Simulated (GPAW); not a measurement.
# NaBi (P4/mmm) in GPAW: equation of state

Aim: energy against volume of NaBi in PBE, for its equilibrium volume and stiffness.

All numbers are computed with GPAW 26.7.0; they aren't measurements. Logs are shortened: lines on timing, memory, paths and dates and some standing lists are left out, and cuts for length are marked. The log counts tension as positive stress, the text compression.

### 1 The crystal as given

It takes space group P4/mmm (No. 123, tetragonal). Conventional cell: a = 3.405 Å, b = 3.405 Å, c = 4.867 Å, α = 90.00°, β = 90.00°, γ = 90.00°. Around Bi (site symmetry 4/mmm) lie 4 Bi at 3.41 Å and 8 Na at 3.42 Å. Na (site symmetry 4/mmm) has 4 Na at 3.41 Å and 8 Bi at 3.42 Å as nearest neighbours.

The cell is a database's computed one.

### 2 Equation of state, PBE

run.py

```python
from ase import Atoms
from ase.eos import EquationOfState
from ase.io import Trajectory
from ase.units import GPa
from gpaw import GPAW, PW

atoms = Atoms(['Bi', 'Na'],
              cell=[[3.40520362, 0.0, 0.0],
                    [0.0, 3.40520362, 0.0],
                    [0.0, 0.0, 4.86713862]],
              scaled_positions=[[0.0, 0.0, 0.0],
                                [0.5, 0.5, 0.5]],
              pbc=True)

traj = Trajectory('eos.traj', 'w')
volumes, energies = [], []
for x in [0.94, 0.96, 0.98, 1.0, 1.02, 1.04, 1.06]:
    a = atoms.copy()
    a.set_cell(atoms.cell * x**(1 / 3), scale_atoms=True)
    calc = GPAW(mode=PW(800),
                xc='PBE',
                kpts={'size': (8, 8, 6), 'gamma': True},
                occupations={'name': 'fermi-dirac', 'width': 0.05},
                nbands=20,
                convergence={'density': 1e-05, 'energy': 1e-05},
                maxiter=150,
                txt=f'eos-{x:.2f}.txt')
    a.calc = calc
    energies.append(a.get_potential_energy(force_consistent=True))
    volumes.append(a.get_volume())
    p = -a.get_stress()[:3].mean() / GPa
    calc.write(f'eos-{x:.2f}.gpw')
    traj.write(a)
    print(f'{x:.2f} {volumes[-1]:10.4f} A^3 {energies[-1]:14.6f} eV {p:9.3f} GPa', flush=True)

v0, e0, B = EquationOfState(volumes, energies, eos='birchmurnaghan').fit()
print(f'V0 = {v0:.4f} A^3, E0 = {e0:.6f} eV, B0 = {B / GPa:.2f} GPa')
```

Potentials or basis: GPAW PAW data sets (gpaw-data 1.2.1), pw.

Command:

```
$ OMP_NUM_THREADS=1 python run.py
```

The program printed:

```text
__  _  _
 | _ |_)|_||  |
 |__||  | ||/\| - 26.7.0

Input parameters:
  mode=PW(ecut=800.0),
  convergence={'density': 1e-05, 'energy': 1e-05},
  kpts=MonkhorstPack(size=(8, 8, 6), gamma=True),
  maxiter=150,
  nbands=20,
  occupations=Occupations(name='fermi-dirac', width=0.05),
  xc=XC(name='PBE')

Diagonalizing LCAO Hamiltonian
Converting LCAO to pw mode
   .-------.
  /|       |
 * |       |
 | |       |
 | |  Na   |
 | |       |
 | .-------.
 |/       /
 Bi------*

Atoms  # Å, Bohr magnetons
|   | symbol |        x |        y |        z |    initial magnetic moments |
|---|--------|----------|----------|----------|-----------------------------|
| 0 |     Bi | 0.000000 | 0.000000 | 0.000000 | ( 0.0000,  0.0000,  0.0000) |
| 1 |     Na | 1.667845 | 1.667845 | 2.383891 | ( 0.0000,  0.0000,  0.0000) |

Unit cell  # Å
| periodic |        x |        y |        z |  lengths |    angles |
|----------|----------|----------|----------|----------|-----------|
|      yes | 3.335690 | 0.000000 | 0.000000 | 3.335690 | 90.000000 |
|      yes | 0.000000 | 3.335690 | 0.000000 | 3.335690 | 90.000000 |
|      yes | 0.000000 | 0.000000 | 4.767781 | 4.767781 | 90.000000 |

Number of symmetries: 16
Symmetry operations  # r_c * U_cc + t_c -> r_c
|    | kind |            matrix            |
|----|------|------------------------------|
|  0 |  E   |  1, 0, 0,  0, 1, 0,  0, 0, 1 |
|  1 |  σ   |  1, 0, 0,  0, 1, 0,  0, 0,-1 |
|  2 |  σ   |  1, 0, 0,  0,-1, 0,  0, 0, 1 |
|  3 |  C2  |  1, 0, 0,  0,-1, 0,  0, 0,-1 |
|  4 |  σ   |  0, 1, 0,  1, 0, 0,  0, 0, 1 |
|  5 |  C2  |  0, 1, 0,  1, 0, 0,  0, 0,-1 |
|  6 |  C4  |  0, 1, 0, -1, 0, 0,  0, 0, 1 |
|  7 |  S4  |  0, 1, 0, -1, 0, 0,  0, 0,-1 |
|  8 |  C4  |  0,-1, 0,  1, 0, 0,  0, 0, 1 |
|  9 |  S4  |  0,-1, 0,  1, 0, 0,  0, 0,-1 |
| 10 |  σ   |  0,-1, 0, -1, 0, 0,  0, 0, 1 |
| 11 |  C2  |  0,-1, 0, -1, 0, 0,  0, 0,-1 |
| 12 |  σ   | -1, 0, 0,  0, 1, 0,  0, 0, 1 |
| 13 |  C2  | -1, 0, 0,  0, 1, 0,  0, 0,-1 |
| 14 |  C2  | -1, 0, 0,  0,-1, 0,  0, 0, 1 |
| 15 |  i   | -1, 0, 0,  0,-1, 0,  0, 0,-1 |

BZ-sampling:
  Number of BZ points: 384
  Number of IBZ points: 60

  Monkhorst-Pack size: [8, 8, 6]
  Monkhorst-Pack shift: [0.0625, 0.0625, 0.08333333333333333]

K-points  # in reciprocal-cell coordinates
|     |                                coordinates |     weight |
|-----|--------------------------------------------|------------|
|   0 | (  0.00000000,   0.00000000,   0.00000000) | 0.00260417 |
|   1 | (  0.00000000,   0.00000000,   0.16666667) | 0.00520833 |
|   2 | (  0.00000000,   0.00000000,   0.33333333) | 0.00520833 |
|   3 | (  0.00000000,   0.00000000,   0.50000000) | 0.00260417 |
|   4 | (  0.12500000,   0.00000000,   0.00000000) | 0.01041667 |
|   5 | (  0.12500000,   0.00000000,   0.16666667) | 0.02083333 |
|   6 | (  0.12500000,   0.00000000,   0.33333333) | 0.02083333 |
|   7 | (  0.12500000,   0.00000000,   0.50000000) | 0.01041667 |
|   8 | (  0.12500000,   0.12500000,   0.00000000) | 0.01041667 |
|   9 | (  0.12500000,   0.12500000,   0.16666667) | 0.02083333 |
| ... |                                            |            |
|  59 | (  0.50000000,   0.50000000,   0.50000000) | 0.00260417 |

Plane wave coefficients: 2760
Cutoff: 800.0 eV

Spin-components: 1 (collinear spins)
Bands:           20
Projectors:      11
Spin-degeneracy: 2
Datatype:        complex128

Parallelization:
  kpt:    1
  domain: 1
  band:   1

Density:
  Valence electrons: 22.0
  Components: 1
  Grid points: [24 24 32]
  Charge: 0.0  # |e|

Potential:
  Grid points: [24 24 32]

species:
  Bi:
    name:    Bismuth
    Z:       83.0
    valence: 15
    core:    68
    charge:  0.0  # [|e|]
    compensation charges:
      type: gauss
      rc: 0.38  # [Å]
      lmax: 2
    cutoffs:
      filter: 2.23  # [Å]
      core: 2.33  # [Å]
    projectors
    | kind |    occ | energy [eV] | rcut [Å] |
    |------|--------|-------------|----------|
    |   6s |  2.000 |     -14.385 |    1.286 |
    |   6p |  3.000 |      -4.580 |    1.275 |
    |   5d | 10.000 |     -27.119 |    1.349 |
    |    s |        |      12.827 |    1.286 |
    |    p |        |      22.631 |    1.275 |
    |    d |        |       0.093 |    1.349 |

    Using partial waves for Bi as LCAO basis

  Na:
    name:    Sodium
    Z:       11.0
    valence: 7
    core:    4
    charge:  0.0  # [|e|]
    compensation charges:
      type: gauss
      rc: 0.37  # [Å]
      lmax: 2
    cutoffs:
      filter: 2.17  # [Å]
      core: 2.59  # [Å]
    projectors
    | kind |    occ | energy [eV] | rcut [Å] |
    |------|--------|-------------|----------|
    |   3s |  1.000 |      -2.744 |    1.201 |
    |   2p |  6.000 |     -28.672 |    1.217 |
    |   3p |  0.000 |      -0.743 |    1.217 |
    |    s |        |      24.468 |    1.201 |
    |    d |        |       0.000 |    1.238 |

    Using partial waves for Na as LCAO basis

Reference energy: -589266.993450  # eV

eigensolver:
  PPCG
  Converge bands: occupied
  niter=2

density mixing:
  MSR1-Mixer
  Pratt-step length: 0.05
  Maximum mixing coefficient: 0.75
  Old densities: 10
  SVD Regularization: 0.005
  Good broyden scale: 1.0
  Trust region scale: 1.0
  Backstep threshold: 4.0
  History deletion threshold: 6.0
  Fourier metric: weight=20.0, sigma=0.015

occupation numbers:
  Fermi-Dirac:
    width: 0.0500  # eV

poisson solver:
  ecut: 6400.0  # eV

xc functional:
  name: PBE with 2 nearest neighbor stencil

convergence criteria:
- Maximum integral of absolute [dens]ity change: 1e-05 electrons / valence electron
- Maximum [total energy] change in last 3 cyles: 1e-05 eV / valence electron
- Maximum integral of absolute [eigenst]ate change: 4e-08 eV^2 / valence electron
maximum number of iterations: 150

SCF iterations
|iter     | |      energy | eigst |  dens |
|---------|-|-------------|-------|-------|
|iter:   1| |   -6.604747 | -0.34 |       |
|iter:   2| |   -6.604133 | -2.87 | -1.63 |
|iter:   3| |   -6.586226 | -2.95 | -1.66 |
|iter:   4| |   -6.590144 | -3.44 | -2.13 |
|iter:   5| |   -6.591357 | -4.01 | -2.56 |
|iter:   6| |   -6.591377 | -5.57 | -3.54 |
|iter:   7| |   -6.591381c| -6.59 | -4.16 |
|iter:   8| |   -6.591381c| -7.22 | -4.62 |
|iter:   9| |   -6.591381c| -8.02c| -5.46c|

Converged in 9 steps
Energy contributions relative to reference atoms: (reference = -589266.993450)

Energy contributions:
  Kinetic:          20.147898
  Coulomb:         -17.668169
  Zero:             -1.494820
  External:          0.000000
  Xc:               -7.572912
  Entropy:          -0.006758
  Spinorbit:         0.000000
  ----------------------------
  Free energy:      -6.594761
  Extrapolated:     -6.591381

dipole moment: (-12.972173, -12.972173, -18.541435)  # |e|*Ang

Fermi level: 5.033
Eigenvalues  # (at kpt = [0.000, 0.000, 0.000])
| band index |      eig [eV] | occ [0-2] |
|------------|---------------|-----------|
|          0 |       -19.400 |     2.000 |
|        ... |               |           |
|          2 |       -19.385 |     2.000 |
|          3 |       -17.870 |     2.000 |
|          4 |       -17.647 |     2.000 |
|          5 |       -17.625 |     2.000 |
|          6 |       -17.576 |     2.000 |
|          7 |       -17.576 |     2.000 |
|          8 |        -7.040 |     2.000 |
|          9 |         2.926 |     2.000 |
|         10 |         5.595 |     0.000 |
|         11 |         8.220 |     0.000 |
|         12 |         8.220 |     0.000 |
|         13 |        11.634 |     0.000 |
|         14 |        11.952 |     0.000 |
|         15 |        16.950 |     0.000 |
|         16 |        16.955 |     0.000 |
|         17 |        18.075 |     0.000 |
|        ... |               |           |
|         19 |        18.170 |     0.000 |

No gap
No difference between direct/indirect transitions

Stress tensor  # eV/Ang^3
|         x |         y |         z |
|-----------|-----------|-----------|
| -0.021683 |  0.000000 |  0.000000 |
|  0.000000 | -0.021683 |  0.000000 |
|  0.000000 |  0.000000 | -0.016353 |

# Writing to eos-0.94.gpw (mode='')
```

It took 6 min on 1 thread of Arm Neoverse V1, shared host; peak memory 0.4 GiB.

What came out:

```
Equilibrium volume                        : 28.96 Å³/atom
Bulk modulus at fixed shape and positions : 30 GPa
Pressure derivative of the bulk modulus   : 4.4
```

Energy against volume, from the lowest point:
| volume (Å³/atom) | energy (meV/atom) |
| --- | --- |
| 26.525 | 22.28 |
| 27.090 | 12.61 |
| 27.654 | 5.86 |
| 28.218 | 1.75 |
| 28.783 | 0.00 |
| 29.347 | 0.38 |
| 29.911 | 2.67 |

Caveat: the cell was scaled at fixed shape and fractional positions, which overstates the stiffness of a crystal with free parameters, most of all of layers and chains; spin-orbit coupling is left out, which moves the levels of the heavy elements.
